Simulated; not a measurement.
## Calculated ¹⁷O NMR of the central transition for WO3

Cell: an entry of the Crystallography Open Database (COD) whose atoms were relaxed with PBE, the cell held.

```
W O
1.0
     7.57000    0.00000    0.00000
     0.00000    7.34100    0.00000
     0.00000    0.00000    7.75400
W O
8 24
Direct
  0.03224 0.25000 0.46672
  0.46776 0.75000 0.96672
  0.53224 0.25000 0.03328
  0.96776 0.75000 0.53328
  0.03227 0.25000 0.96674
  0.46773 0.75000 0.46674
  0.53227 0.25000 0.53326
  0.96773 0.75000 0.03326
  0.01847 0.25000 0.73984
  0.48153 0.75000 0.23984
  0.51847 0.25000 0.76016
  0.98153 0.75000 0.26016
  0.00000 0.00000 0.00000
  0.50000 0.00000 0.50000
  0.50000 0.50000 0.50000
  0.00000 0.50000 0.00000
  0.00000 0.00000 0.50000
  0.50000 0.00000 0.00000
  0.50000 0.50000 0.00000
  0.00000 0.50000 0.50000
  0.01850 0.25000 0.23979
  0.48150 0.75000 0.73979
  0.51850 0.25000 0.26021
  0.98150 0.75000 0.76021
  0.26614 0.25000 0.99660
  0.23386 0.75000 0.49660
  0.76614 0.25000 0.50340
  0.73386 0.75000 0.00340
  0.26607 0.25000 0.49666
  0.23393 0.75000 0.99666
  0.76607 0.25000 0.00334
  0.73393 0.75000 0.50334
```

Atom numbers follow the list; atoms alike are taken as one site, whose name carries the number of the first.

Method: Kohn–Sham DFT, PBE, plane waves and PAW, scalar-relativistic, 420 eV cutoff, Γ-centred 3×3×3 k-points, Fermi–Dirac smearing 0.02 eV.

¹⁷O has I = 5/2 and Q = -25.58 mb (Pyykkö 2018); at 23.5 T its Larmor frequency is ν₀ = 135.7 MHz. Only the quadrupole interaction is simulated: positions count from each site's isotropic chemical shift, and J coupling is left out, as are shift anisotropy and dipolar coupling, which fast spinning averages.

Problem. What does the ¹⁷O spectrum (fast magic-angle spinning) show for each site?

Solution. 

```json
{"site": "O9", "first shell": "2 W at 1.76–2.12 Å, angle 174°", "C_Q (MHz)": "-1.30", "η": "0.27", "P_Q (MHz)": "1.32", "δ_QIS (ppm)": "-0.567", "breadth (kHz)": "0.176"}
{"site": "O13", "first shell": "2 W at 1.87 Å, angle 180°", "C_Q (MHz)": "-3.38", "η": "0.14", "P_Q (MHz)": "3.39", "δ_QIS (ppm)": "-3.74", "breadth (kHz)": "1.13"}
{"site": "O25", "first shell": "2 W at 1.79–2.03 Å, angle 179°", "C_Q (MHz)": "-2.16", "η": "0.46", "P_Q (MHz)": "2.23", "δ_QIS (ppm)": "-1.62", "breadth (kHz)": "0.511"}
```

δ_QIS = −(ν_Q²/30ν₀²)[I(I+1) − 3/4](1 + η²/3) × 10⁶ ppm with ν_Q = 3|C_Q|/[2I(2I−1)]; it falls as 1/B₀² in ppm, and the breadth as 1/B₀ in kHz.

At O9 V_zz points along the line of its two bonds (within 7°). At O25 V_zz points along the shorter of its two bonds, to W (within 11°).

At this cell the PBE pressure is 11 GPa, so with PBE the cell would grow if it were relaxed. The entry's cell may itself be off. Without spin–orbit coupling the gradients at and beside W can be off by some per cent, at some sites by more.

The relaxation (7 steps) took 85 s of wall time (5 min of CPU time) and 1.8 GiB at its peak, on 4 threads of Intel Xeon Platinum 8259CL CPU @ 2.50GHz (Skylake/Cascade Lake) (x86_64; 48 cores open to the job, memory cap 8.0 GiB, no GPU), a shared host with a load of 0.6 a core.
